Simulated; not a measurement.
YN: elastic constants from stress and strain

```xyz
2
Lattice="0.0000 2.4484 2.4484 2.4484 0.0000 2.4484 2.4484 2.4484 0.0000" Properties=species:S:1:pos:R:3 pbc="T T T"
Y     0.0000    0.0000    0.0000
N     2.4484    2.4484    2.4484
```

Atoms are numbered in the order listed.

The cell is the one relaxed in the Materials Project (mp-2114), not relaxed further here; entries there can be hypothetical.

Theory: DFT, r2SCAN, all-electron LAPW, scalar-relativistic.

The runs use a Γ-centred 13×13×13 k mesh, Fermi–Dirac smearing of 0.08 eV, basis error target 0.25 meV/atom, no spin polarisation.

The unstrained cell is at -0.11 GPa. Large strains and very small stresses are left out. Each strain is applied once, with fractional coordinates held (clamped ions), and σ below is the change of stress, positive in tension. One finite strain gives stress–strain coefficients at this pressure with an error of the order of the strain times third-order constants, a few per cent for each per cent of strain.

(1) With equal xy, yz and zx engineering shear strains of +1 %, the run gives σxy = 1.34 GPa and γxy = 2εxy = 0.0100. Which stiffness follows?

Answers

(1) C44 (clamped ions) = σxy/γxy = 134 GPa.

Cost: of two timed runs behind this (inputs of 2 atoms), the shorter took 44 s of wall time and the longer 45 s, on one thread of Arm Neoverse V1 (where recorded). Some hosts were shared, so the times are rough. The program was a development build.
